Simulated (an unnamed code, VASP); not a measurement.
# Cd2S, level by level in two programs

```
Cd S
1.0
     3.90911    0.00000    0.00000
    -1.95456    3.38539    0.00000
     0.00000    0.00000    5.73068
Cd S
2 1
Direct
  0.33333 0.66667 0.93272
  0.66667 0.33333 0.57873
  0.33333 0.66667 0.36571
```

The cell comes from a database or a generator and needn't be the stable form of this composition.

Single points on this cell with VASP 6.6.1 and the unnamed code. Each row is one pair of runs. Alike in all rows: spin: off; k mesh: 8 × 8 × 5; smearing: fermi-dirac, width 0.05 eV; the unnamed code's potentials, cutoff: unnamed-code PAW, 420 eV.

| level | VASP's potentials, cutoff | gap on the k mesh at the Fermi level (eV), VASP | gap on the k mesh at the Fermi level (eV), the unnamed code | least direct gap on the mesh (eV), VASP | least direct gap on the mesh (eV), the unnamed code | pressure (GPa), VASP | pressure (GPa), the unnamed code |
| --- | --- | --- | --- | --- | --- | --- | --- |
| PBE | VASP PAW PBE potentials, release 64 (Cd, S), 520 eV | 0.21 | 0.21 | 0.58 | 0.58 | 2.1 | 1.8 |
| LDA | VASP PAW LDA potentials, release 64 (Cd, S), 520 eV | 0.21 | 0.22 | 0.57 | 0.57 | -3.0 | -3.4 |
| PBEsol | VASP PAW PBE potentials, release 64 (Cd, S), 520 eV | 0.20 | 0.20 | 0.58 | 0.58 | -1.0 | -1.3 |

Gap on the k mesh at the fermi level (eV): the two programs differ by at most 0.005; least direct gap on the mesh (eV): the two programs differ by at most 0; pressure (GPa): the two programs differ by at most 0.39.

Caveats: an odd mesh through Γ misses points on the zone boundary, where band edges often lie (VASP); the PAW data sets were made with another functional, which shifts forces and pressure a little (VASP); odd divisions of the mesh miss points on the zone boundary, where band edges often lie, so the gap on the mesh can be too wide (unnamed code); the PAW data sets come from PBE, with cores solved anew for the run's functional, which leaves a small shift of forces and pressure (unnamed code).

Wall times: LDA single point in the unnamed code, 5 s on one thread; PBE single point in the unnamed code, 5.5 s on 2 threads; PBEsol single point in the unnamed code, 7.4 s on one thread. They ran on various Arm Neoverse and Intel Xeon processors. The times give a sense of scale, and aren't a controlled comparison. The hosts were shared, and the unnamed code was a development build.
